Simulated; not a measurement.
Relax this structure to zero stress and force, keeping its symmetry:

```cif
data_structure
_symmetry_space_group_name_H-M 'Pm-3m'
_symmetry_Int_Tables_number 221
_cell_length_a 3.1640
_cell_length_b 3.1640
_cell_length_c 3.1640
_cell_angle_alpha 90.000
_cell_angle_beta 90.000
_cell_angle_gamma 90.000
_cell_volume 31.67
loop_
_atom_site_label
_atom_site_type_symbol
_atom_site_symmetry_multiplicity
_atom_site_Wyckoff_symbol
_atom_site_fract_x
_atom_site_fract_y
_atom_site_fract_z
_atom_site_occupancy
Hf1 Hf 1 b 0.50000 0.50000 0.50000 1
Co1 Co 1 a 0.00000 0.00000 0.00000 1
```

Computed with an electronic-structure code, DFT PBE, scalar-relativistic, plane waves, PAW.

Plane waves to 420 eV, a k mesh through Γ of 14×14×14 on the computed 2-atom cell and Gaussian smearing (0.10 eV); collinear spin from starting moments 0 1.26 μB.

Problem. What does it relax to?

Solution. The volume increases by 0.07 Å³/atom to 15.90 Å³/atom, and the energy falls by 0.1 meV/atom. The cell ends with a moment of 0.92 μB (only this magnetic start was tried). Final structure:
```xyz
2
Lattice="3.1685 0.0000 0.0000 0.0000 3.1685 0.0000 0.0000 0.0000 3.1685" Properties=species:S:1:pos:R:3 pbc="T T T"
Hf    1.5842    1.5842    1.5842
Co    0.0000    0.0000    0.0000
```

Spin-orbit coupling is left out, which matters for the bands of heavy elements.

Run time: a run of the PBE cell relaxation behind this (2 atoms in its input) took 62 s (wall time) on one thread of Intel Xeon Platinum 8259CL (Skylake/Cascade Lake). Command: `dft run input.yaml --threads 1 --pin off --max-ram 2560MiB --backend cpu --events-out ev --progress --plain --runs-dir out`. The host was shared, so the time is rough. The program was a development build.
